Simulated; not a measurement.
GdHO2 with scf.initial_density.chi_scale changed

All numbers are calculated (PBE, collinear spin, no spin-orbit coupling; PAW set soft_2, 420 eV, k-mesh 6×6×4), not measured. These are the settings of the reference run.

Cell:

```
CELL_PARAMETERS angstrom
4.37038 0.00000 0.00154
0.00000 3.74093 0.00000
-1.96599 0.00000 5.80074
ATOMIC_POSITIONS crystal
Gd 0.33242 0.75000 0.18914
Gd 0.66758 0.25000 0.81086
H 0.97776 0.75000 0.57206
H 0.02224 0.25000 0.42794
O 0.76337 0.75000 0.04575
O 0.23663 0.25000 0.95425
O 0.75117 0.75000 0.56106
O 0.24883 0.25000 0.43894
```

The reference run of this cell is solved again as a single point with these keys changed:

| key | reference run | changed run |
| --- | --- | --- |
| scf.initial_density.chi_scale | not typed | 0.0 |

How does the changed run end?



| quantity | reference run | changed run |
| --- | --- | --- |
| energy, changed less reference (meV an atom) | 0 | 0.0 |
| pressure (GPa) | 0.0 | 0.0 |
| largest force (eV/Å) | 0.00 | 0.00 |
| gap on the mesh (eV) | 3.09 | 3.09 |
| moment of the cell (μB) | 14.00 | 14.00 |

The results hardly move, so this setting matters little here, or the typed value is the one that the program takes anyway. It took 16 iterations.

Caveats: the reference run: Gd without a U keeps its half-filled shell, but its 4f levels lie too near the Fermi level; the reference run: open f or d shells may hold a state above the lowest; a single point, atoms not relaxed again; semilocal functionals make gaps too small and can close them.

Time and hardware: of two timed runs behind this (inputs of 8 atoms), the shorter needed 11 s of wall time and the longer 60 s, on 8 threads of Arm Neoverse V1. Of these: PBE cell relaxation, 60 s. Launch command: `dft run input.yaml --threads 8 --pin off --max-ram 14336MiB --backend cpu --events-out ev --progress --plain --runs-dir out`. The hosts were shared, and the program was a development build.
